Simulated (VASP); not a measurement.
# SrTe (Pm-3m) in VASP: a series of runs, part 3 of 3

VASP 6.6.1. The steps go on from the part before.

### Step 5. G0W0 quasiparticle levels, PBE

POSCAR

```
SrTe
1.0
    4.0879160000      0.0000000000      0.0000000000
    0.0000000000      4.0879160000      0.0000000000
    0.0000000000      0.0000000000      4.0879160000
Te Sr
1 1
Direct
    0.5000000000      0.5000000000      0.5000000000
    0.0000000000      0.0000000000      0.0000000000
```

INCAR.step1

```
SYSTEM = SrTe
PREC = Accurate ; ENCUT = 450
EDIFF = 1E-8 ; ISMEAR = 0
SIGMA = 0.01 ; LREAL = .False.
LASPH = .True. ; NELM = 80
ALGO = Normal ; LWAVE = .True.
LCHARG = .False. ; GGA = PE
```

INCAR.step2

```
SYSTEM = SrTe
PREC = Accurate ; ENCUT = 450
EDIFF = 1E-8 ; ISMEAR = 0
SIGMA = 0.01 ; LREAL = .False.
LASPH = .True. ; NELM = 1
ALGO = Exact ; LWAVE = .True.
LCHARG = .False. ; GGA = PE
NBANDS = 98 ; LOPTICS = .True.
ISTART = 1
```

INCAR.step3

```
SYSTEM = SrTe
PREC = Accurate ; ENCUT = 450
EDIFF = 1E-8 ; ISMEAR = 0
SIGMA = 0.01 ; LREAL = .False.
LASPH = .True. ; ALGO = EVGW0
LWAVE = .True. ; LCHARG = .False.
GGA = PE ; NELMGW = 1
NBANDS = 98 ; ENCUTGW = 100
NOMEGA = 64 ; PRECFOCK = Fast
ISTART = 1 ; NBANDSGW = 16
```

INCAR.step4

```
SYSTEM = SrTe
PREC = Accurate ; ENCUT = 450
EDIFF = 1E-8 ; ISMEAR = 0
SIGMA = 0.01 ; LREAL = .False.
LASPH = .True. ; ALGO = BSE
LWAVE = .False. ; LCHARG = .False.
GGA = PE ; NBANDS = 98
ENCUTGW = 100 ; NBANDSO = 4
NBANDSV = 6 ; ANTIRES = 0
OMEGAMAX = 20 ; PRECFOCK = Fast
ISTART = 1 ; NBSEEIG = 10
```

KPOINTS

```
regular mesh
0
Gamma
  4 4 4
  0 0 0
```

Potentials or basis: VASP PAW PBE potentials, release 64 (Te_GW, Sr_sv_GW).

Run with:

```
cat potpaw_PBE.64/Te_GW/POTCAR potpaw_PBE.64/Sr_sv_GW/POTCAR > POTCAR
cp INCAR.step1 INCAR
mpirun -np 1 vasp_std > vasp.out
cp INCAR.step2 INCAR
mpirun -np 1 vasp_std > vasp.out
cp INCAR.step3 INCAR
mpirun -np 1 vasp_std > vasp.out
cp INCAR.step4 INCAR
mpirun -np 1 vasp_std > vasp.out
```

OUTCAR:

```text
SYSTEM = SrTe
   PREC = Accurate
   ENCUT = 450
   EDIFF = 1E-8
   ISMEAR = 0
   LREAL = .False.
   LASPH = .True.
   GGA = PE
   ENCUTGW = 100
   PRECFOCK = Fast
   ISTART = 1

 ion  position               nearest neighbor table
   1  0.500  0.500  0.500-   2 3.54   2 3.54   2 3.54   2 3.54   2 3.54   2 3.54   2 3.54   2 3.54

   2  0.000  0.000  0.000-   1 3.54   1 3.54   1 3.54   1 3.54   1 3.54   1 3.54   1 3.54   1 3.54

  LATTYP: Found a simple cubic cell.
 ALAT       =     4.0879160000

  Lattice vectors:

 A1 = (   4.0879160000,   0.0000000000,   0.0000000000)
 A2 = (   0.0000000000,   4.0879160000,   0.0000000000)
 A3 = (   0.0000000000,   0.0000000000,   4.0879160000)

Analysis of symmetry for initial positions (statically):
=====================================================================
 Subroutine PRICEL returns:
 Original cell was already a primitive cell.

 Routine SETGRP: Setting up the symmetry group for a
 simple cubic supercell.

 Subroutine GETGRP returns: Found 48 space group operations
 (whereof 48 operations were pure point group operations)
[... 98 lines left out ...]
   LASPH  =      T    aspherical Exc in radial PAW
   ENCUT  =  450.0 eV  33.07 Ry    5.75 a.u.   7.07  7.07  7.07*2*pi/ulx,y,z
   NELM   =     60;   NELMIN=  2; NELMDL=  0     # of ELM steps
   EDIFF  = 0.1E-07   stopping-criterion for ELM
   LREAL  =      F    real-space projection
   EDIFFG = 0.1E-06   stopping-criterion for IOM
   NSW    =      0    number of steps for IOM
   IBRION =     -1    ionic relax: 0-MD 1-quasi-New 2-CG
   NFREE  =      0    steps in history (QN), initial steepest desc. (CG)
   ISIF   =      0    stress and relaxation
   ISYM   =      3    0-nonsym 1-usesym 2-fastsym
   POTIM  = 0.5000    time-step for ionic-motion
   TEBEG  =    0.0;   TEEND  =   0.0 temperature during run
   PSTRESS=    0.0 pullay stress
   NELECT =      16.0000    total number of electrons
   NUPDOWN=      -1.0000    fix difference up-down
   EMIN   =  10.00;   EMAX   =-10.00  energy-range for DOS
   EFERMI =   0.00;   METHOD = LEGACY
   ISMEAR =     0;   SIGMA  =   0.01  broadening in eV -4-tet -1-fermi 0-gaus
   EFERMI_NEDOS =   21; number of points for ismear=-14 and -15
   IALGO  =     38    algorithm
   IMIX   =      4    mixing-type and parameters
     AMIX     =   0.40;   BMIX     =  1.00
     AMIX_MAG =   1.60;   BMIX_MAG =  1.00
  volume/ion in A,a.u.               =      34.16       230.50
  Fermi-wavevector in a.u.,A,eV,Ry     =   1.009128  1.906975 13.855344  1.018339
  Thomas-Fermi vector in A             =   2.142037
   LORBIT       =      0    0 simple, 1 ext, 2 COOP (PROOUT), +10 PAW based schemes
   GGA     = PE    functional components
   LHFCALC =     T    Hartree Fock is set to
   PRECFOCK=fast      Normal, Fast or Accurate (Low or Medium for compatibility)
   ENCUT4O =  -1.0   cutoff for four orbital integrals eV
   NKREDX  =     1    reduce k-point grid by
   NKREDY  =     1    reduce k-point grid by
   NKREDZ  =     1    reduce k-point grid by
   AEXX    =    1.0000 exact exchange contribution
   HFSCREEN=    0.0000 screening length (either q_TF or 0.3 A-1)
   HFSCREENC=   0.0000 screening length for correlation (either q_TF or 0.3 A-1)
   ENCUTFOCK=  -1.0 apply spherical cutoff to Coloumb kernel
   IVDW    =     0    specifies the selected vdW correction
   LEPSILON=     F    determine dielectric tensor
   LRPA    =     F    only Hartree local field effects (RPA)
   LRPAFORCE           =     F    calculate RPA forces
   ENCUTGW             = 100.0    cutoff for response function in eV
   ENCUTGWSOFT         =  80.0    soft cutoff for Coulomb kernel in GW response function in eV
   ENCUTLF             =  -1.0    cutoff for local field effects
   NELMGW              =     1    number of iterations in solving QP/BSE equation
   NELMHF              =     1    number of iterations in the inner HF iteration
   NKREDLFX            =     1    NKREDLFY  =   1   NKREDLFZ  =   1
 non-spin polarized calculation
 Gauss-broadening in eV      SIGMA  =   0.01
  energy-cutoff  :      450.00
  volume of cell :       68.31
 maximum number of plane-waves:      1498
  NGX = 16; NGY = 16; NGZ = 16
   NGX = 15   NGY = 15   NGZ = 15
 maximum number of plane-waves:       171
 NGX is ok and might be reduce to    14

 BSE (scaLAPACK) attempting allocation of   0.038 Gbyte  rank=   1536

=======================================================================
```

OUTCAR.step1:

```text
SYSTEM = SrTe
   PREC = Accurate
   ENCUT = 450
   EDIFF = 1E-8
   ISMEAR = 0
   LREAL = .False.
   LASPH = .True.
[... 355 lines left out ...]
      2.04396      2.04396      2.04396         0.000000      0.000000      0.000000
      0.00000      0.00000      0.00000         0.000000      0.000000      0.000000
 -----------------------------------------------------------------------------------
    total drift:                               -0.000000      0.000000      0.000000

  FREE ENERGIE OF THE ION-ELECTRON SYSTEM (eV)
  ---------------------------------------------------
  free  energy   TOTEN  =       -12.4510109023 eV

  energy  without entropy=      -12.4510109023  energy(sigma->0) =      -12.45101090
```

Run time: 3 min. Hardware: 1 thread of AMD EPYC 9R45 (Zen 5), shared host; peak memory 0.62 GiB.

What came out:

```yaml
Band_gap_on_the_k_mesh_mean-field_level: 0.45 eV, direct
Quasiparticle_gap: 1.22 eV
Least_direct_quasiparticle_gap: 1.22 eV
```

Dielectric function (mean over the directions given):
```tsv
energy (eV)	real part	imaginary part
0.32	9.61	0.05
0.96	10.30	0.18
1.60	12.33	0.56
2.32	14.08	18.26
2.96	8.43	8.74
3.68	14.64	21.83
4.32	3.76	18.60
5.04	-1.63	3.47
5.69	-0.51	5.64
6.41	-1.60	6.84
7.05	-0.33	6.20
7.69	-4.72	2.94
8.41	-1.52	1.12
9.05	-0.92	1.13
9.77	-2.19	0.50
10.41	-1.24	0.80
11.13	-1.08	0.20
11.77	-0.66	0.05
12.49	-0.35	0.10
13.13	-0.20	0.12
13.77	-0.08	0.11
14.49	0.10	0.04
15.14	0.14	0.06
15.86	0.20	0.05
16.50	0.25	0.12
17.22	0.31	0.07
17.86	0.35	0.01
18.58	0.42	0.01
19.22	0.47	0.01
19.94	0.52	0.01
```

Lowest excitation energies (eV) and strengths:
```
energy  strength
 0.974         0
 0.974         0
 0.974         0
 2.327      20.9
 2.327      20.9
 2.327      20.9
 2.335         0
 2.335         0
 2.335         0
 2.753         0
```

Caveat: bands, screening cutoff and mesh are small and nothing is extrapolated, so the quasiparticle values aren't converged; spectra need much finer meshes, so this one isn't converged; spin-orbit coupling is left out, which moves the levels of the heavy elements.

### Step 6. G0W0 low-scaling quasiparticle levels, PBE

POSCAR is that of step 5.

INCAR.step1

```
PREC = Accurate
ENCUT = 450
EDIFF = 1E-8
ISMEAR = 0
SIGMA = 0.01
LREAL = False
LASPH = True
NELM = 60
ALGO = Normal
LWAVE = True
LCHARG = False
GGA = PE
```

INCAR.step2

```
PREC = Accurate
ENCUT = 450
EDIFF = 1E-8
ISMEAR = 0
SIGMA = 0.01
LREAL = False
LASPH = True
NELM = 1
ALGO = Exact
LWAVE = True
LCHARG = False
GGA = PE
NBANDS = 163
LOPTICS = True
ISTART = 1
```

INCAR.step3

```
PREC = Accurate
ENCUT = 450
EDIFF = 1E-8
ISMEAR = 0
SIGMA = 0.01
LREAL = False
LASPH = True
ALGO = EVGW0R
LWAVE = False
LCHARG = False
GGA = PE
NELMGW = 1
NBANDS = 163
ENCUTGW = 100
NOMEGA = 12
PRECFOCK = Fast
ISTART = 1
NBANDSGW = 16
```

KPOINTS

```
Automatic mesh
0
Gamma
  3 3 3
```

Potentials or basis: VASP PAW PBE potentials, release 64 (Te_GW, Sr_sv_GW).

Run with:

```
cat potpaw_PBE.64/Te_GW/POTCAR potpaw_PBE.64/Sr_sv_GW/POTCAR > POTCAR
cp INCAR.step1 INCAR
mpirun -np 1 vasp_std > vasp.out
cp INCAR.step2 INCAR
mpirun -np 1 vasp_std > vasp.out
cp INCAR.step3 INCAR
mpirun -np 1 vasp_std > vasp.out
```

OUTCAR:

```text
PREC = Accurate
   ENCUT = 450
   EDIFF = 1E-8
   ISMEAR = 0
   LREAL = False
   LASPH = True
   GGA = PE
   NELMGW = 1
   ENCUTGW = 100
   PRECFOCK = Fast
   ISTART = 1

 ion  position               nearest neighbor table
   1  0.500  0.500  0.500-   2 3.54   2 3.54   2 3.54   2 3.54   2 3.54   2 3.54   2 3.54   2 3.54

   2  0.000  0.000  0.000-   1 3.54   1 3.54   1 3.54   1 3.54   1 3.54   1 3.54   1 3.54   1 3.54

  LATTYP: Found a simple cubic cell.
 ALAT       =     4.0879160000

  Lattice vectors:

 A1 = (   4.0879160000,   0.0000000000,   0.0000000000)
 A2 = (   0.0000000000,   4.0879160000,   0.0000000000)
 A3 = (   0.0000000000,   0.0000000000,   4.0879160000)

Analysis of symmetry for initial positions (statically):
=====================================================================
 Subroutine PRICEL returns:
 Original cell was already a primitive cell.

 Routine SETGRP: Setting up the symmetry group for a
 simple cubic supercell.

 Subroutine GETGRP returns: Found 48 space group operations
 (whereof 48 operations were pure point group operations)
 out of a pool of 48 trial point group operations.

The static configuration has the point symmetry O_h .

Analysis of symmetry for dynamics (positions and initial velocities):
=====================================================================
 Subroutine PRICEL returns:
 Original cell was already a primitive cell.

 Routine SETGRP: Setting up the symmetry group for a
 simple cubic supercell.

 Subroutine GETGRP returns: Found 48 space group operations
 (whereof 48 operations were pure point group operations)
 out of a pool of 48 trial point group operations.

[... 95 lines left out ...]
   EFERMI_NEDOS =   21; number of points for ismear=-14 and -15
   IALGO  =     38    algorithm
   IMIX   =      4    mixing-type and parameters
     AMIX     =   0.40;   BMIX     =  1.00
     AMIX_MAG =   1.60;   BMIX_MAG =  1.00
  volume/ion in A,a.u.               =      34.16       230.50
  Fermi-wavevector in a.u.,A,eV,Ry     =   1.009128  1.906975 13.855344  1.018339
  Thomas-Fermi vector in A             =   2.142037
   LORBIT       =      0    0 simple, 1 ext, 2 COOP (PROOUT), +10 PAW based schemes
   GGA     = PE    functional components
   LHFCALC =     T    Hartree Fock is set to
   PRECFOCK=fast      Normal, Fast or Accurate (Low or Medium for compatibility)
   ENCUT4O =  -1.0   cutoff for four orbital integrals eV
   NKREDX  =     1    reduce k-point grid by
   NKREDY  =     1    reduce k-point grid by
   NKREDZ  =     1    reduce k-point grid by
   AEXX    =    1.0000 exact exchange contribution
   HFSCREEN=    0.0000 screening length (either q_TF or 0.3 A-1)
   HFSCREENC=   0.0000 screening length for correlation (either q_TF or 0.3 A-1)
   ENCUTFOCK=  -1.0 apply spherical cutoff to Coloumb kernel
   IVDW    =     0    specifies the selected vdW correction
   LEPSILON=     F    determine dielectric tensor
   LRPA    =     F    only Hartree local field effects (RPA)
   LRPAFORCE           =     F    calculate RPA forces
   ENCUTGW             = 100.0    cutoff for response function in eV
   ENCUTGWSOFT         =  80.0    soft cutoff for Coulomb kernel in GW response function in eV
   ENCUTLF             =  -1.0    cutoff for local field effects
   NELMGW              =     1    number of iterations in solving QP/BSE equation
   NELMHF              =     1    number of iterations in the inner HF iteration
   NKREDLFX            =     1    NKREDLFY  =   1   NKREDLFZ  =   1
 non-spin polarized calculation
 Gauss-broadening in eV      SIGMA  =   0.01
  energy-cutoff  :      450.00
  volume of cell :       68.31
 maximum number of plane-waves:      1498
  NGX = 16; NGY = 16; NGZ = 16
   NGX = 15   NGY = 15   NGZ = 15
 maximum number of plane-waves:       171
 NGX is ok and might be reduce to    14
 maximum number of plane-waves:     39847
 maximum number of plane-waves:      4139
 NGX is ok and might be reduce to    40

      cutoff energy     smooth cutoff   RPA   correlation   Hartree contr. to MP2
---------------------------------------------------------------------------------
            100.000            80.000      -16.2622883546      -25.7297336124
             95.238            76.190      -16.0628451629      -25.4832191023
             90.703            72.562      -15.8572646677      -25.2266984456
             86.384            69.107      -15.6433098660      -24.9571252656
             82.270            65.816      -15.4217558081      -24.6756037682
             78.353            62.682      -15.1788151668      -24.3645667846
             74.622            59.697      -14.9239350890      -24.0358140894
             71.068            56.855      -14.6609483914      -23.6933311291
  linear regression
  converged value                          -18.6313421494      -28.7524089079

 QP shifts evaluated in KS or natural orbital/ Bruckner basis
 k-point   1 :       0.0000    0.0000    0.0000
 band No.  KS-energies   sigma(KS)    QP-e(linear)    Z         QP-e(zeros)     Z        occupation    Imag(E_QP)    QP_DIFF TAG

      1     -30.7224     -33.1165     -32.4613       0.7264     -32.4344       0.7037       2.0000      -1.7138       0.0000   2
      2     -12.6468     -14.5083     -14.0375       0.7471     -14.0239       0.7330       2.0000      -0.6955       0.0000   2
      3     -12.6468     -14.5083     -14.0375       0.7471     -14.0239       0.7330       2.0000      -0.6955       0.0000   2
      4     -12.6468     -14.5083     -14.0375       0.7471     -14.0239       0.7330       2.0000      -0.6955      -0.0000   2
      5      -5.6956      -6.1980      -6.0466       0.6987      -6.0455       0.6943       2.0000      -1.2153       0.0000   2
      6       4.6105       3.7769       3.9883       0.7464       3.9966       0.7271       2.0000      -0.0113       0.0000   2
[... 56 lines left out ...]
      3     -12.7396     -14.5878     -14.1183       0.7460     -14.1062       0.7336       2.0000      -0.7300       0.0000   2
      4     -12.7396     -14.5878     -14.1183       0.7460     -14.1062       0.7336       2.0000      -0.7300      -0.0000   2
      5      -4.6904      -5.0414      -4.9341       0.6942      -4.9335       0.6909       2.0000      -0.9282      -0.0000   2
      6       2.5349       1.6111       1.8577       0.7331       1.8654       0.7164       2.0000      -0.0654      -0.0000   2
[... 8 lines left out ...]
     15      12.9196      13.8272      13.5866       0.7350      13.5799       0.7201       0.0000      -0.2884       0.0000   2
     16      12.9196      13.8272      13.5866       0.7350      13.5799       0.7201       0.0000      -0.2884      -0.0000   2

  HF+RPA corr. energy TOTEN  =       -37.36685364 eV

  HF+E_corr(extrapolated)    =       -39.73590743 eV
```

OUTCAR.step2:

```text
PREC = Accurate
   ENCUT = 450
   EDIFF = 1E-8
   ISMEAR = 0
   LREAL = False
[... 626 lines left out ...]
     0.00000    13.96615    13.96615    13.96615     0.00000     0.00000     0.00000
     1.52464    23.86880    23.86880    23.86880     0.00000     0.00000     0.00000
     3.04929    15.56553    15.56553    15.56553     0.00000     0.00000     0.00000
     4.57393     0.21984     0.21984     0.21984    -0.00000    -0.00000    -0.00000
     6.09858    -7.80514    -7.80514    -7.80514     0.00000    -0.00000    -0.00000
     7.62322    -1.88912    -1.88912    -1.88912     0.00000    -0.00000    -0.00000
[... 92 lines left out ...]
   149.41515     0.98346     0.98346     0.98346    -0.00000    -0.00000     0.00000
   150.93979     0.98381     0.98381     0.98381    -0.00000    -0.00000     0.00000
```

It took 28 min on 1 thread of Intel Xeon Platinum 8375C at 2.90GHz (Ice Lake), shared host; peak memory 7.4 GiB.

Results:

```yaml
Band_gap_on_the_k_mesh_mean-field_level: 1.37 eV, indirect (least direct gap 1.61 eV)
Quasiparticle_gap: 2.14 eV
Least_direct_quasiparticle_gap: 2.44 eV
RPA_correlation_energy: -9.316 eV/atom
RPA_correlation_energy_per_cell: -18.631 eV
```

Caveat: the k mesh is coarse (spacing up to 0.51 Å⁻¹), so the values aren't converged; bands, screening cutoff and mesh are small and nothing is extrapolated, so the quasiparticle values aren't converged; spin-orbit coupling is left out, which moves the levels of the heavy elements; an odd mesh through Γ misses points on the zone boundary, where band edges often lie.

### Step 7. For comparison

An earlier run on the cell as given: functional PBE; potentials or basis VASP PAW PBE potentials, release 64 (Te, Sr_sv); cutoff 520 eV; k mesh 7 × 7 × 7; occupations fermi-dirac, width 0.05 eV; no spin polarisation.

- Pressure: 0.0 GPa
- Band gap on the k mesh: 0.87 eV, direct
